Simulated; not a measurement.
Input and command of a calculation (plane waves; scalar-relativistic PAW potentials unless the input names others):

```yaml
crystal:
  lattice:
    - [13.0, 0.0, 0.0]
    - [0.0, 13.2, 0.0]
    - [0.0, 0.0, 4.2519209237]
  atoms:
    - { symbol: Ru, position: [0.4482783844, 0.3529547907, 0.25] }
    - { symbol: Ru, position: [0.3448351533, 0.5294090419, 0.25] }
    - { symbol: Ru, position: [0.5517216156, 0.5294090419, 0.25] }
    - { symbol: Ru, position: [0.4482783844, 0.4705909581, 0.75] }
    - { symbol: Ru, position: [0.6551648467, 0.4705909581, 0.75] }
    - { symbol: Ru, position: [0.5517216156, 0.6470452093, 0.75] }
basis:
  ecutwfc: 420
kpoints:
  mp_grid: { grid: [1, 1, 13] }
hamiltonian:
  xc: pbesol
scf:
  occupations: { method: gaussian, width: 0.05 }
  max_iter: 1
output:
  forces: true
  eigenvalues: true
  stress: true
relax:
  adjacent_minimum: "off"
  f_tol: 0.02
  max_steps: 45
  cell: { fix: [a, b, alpha, beta, gamma], stress_tol: 0.03 }
```

```bash
dft run input.yaml --threads 4 --pin off --max-ram 11264MiB --backend cpu --events-out ev --progress --plain --runs-dir out
```

Abridged log:
```
Basis set: ecut = 420 eV, 14193 PW (Γ), exchange–correlation on 180×180×60 points (8 copies of the dense FFT grid, shifted against one another)
Bands: 58, of which v1, the nominal top of the filled ones, is band 48 counted from 1 (47 counted from 0)
Symmetry: 4 space group operations
k-points: 7 of 13
SCF iter   1: F=—  HF=-34880.217307 eV  |F-HF|=—  |Δ(HF+E_count)|=         —  Δρ=1.05e-2  dr2=1.35e0  ethr=1.77e-3  ⟨swp⟩=6.6  Hψ=4113  notcnv=0
```

Q: Find the fault.

A: The fault is too few SCF iterations (scf.max_iter: not typed → 1, the first being the value of the sound run). Setting it back cures it. The log, from which this was withheld above, says: «Error: did not converge after 1 iterations: dr2 = 1.35e0 (threshold 1.00e-7), under the density mixer `msr1`, which `scf.mixing.algorithm: auto` chose by the deck's other keys (type `scf.mixing.algorithm: msr1` to keep it); raise `scf.max_iter`, which need not help a stalled SCF, or adjust the mixing (`scf.mixing`) or, under a smearing, its width (`scf.occupations.width` …» The run stopped without converging. A reference run from the same start on usual settings converged, and the end of its own relaxation has pressure 0.00 GPa (averaged over a cell that holds vacuum), largest force 0.001 eV/Å, no gap on the mesh.

Time: 1.2 s on 4 threads of Intel(R) Xeon(R) 6975P-C (Granite Rapids), with other jobs on the host, peak memory 1.3 GiB.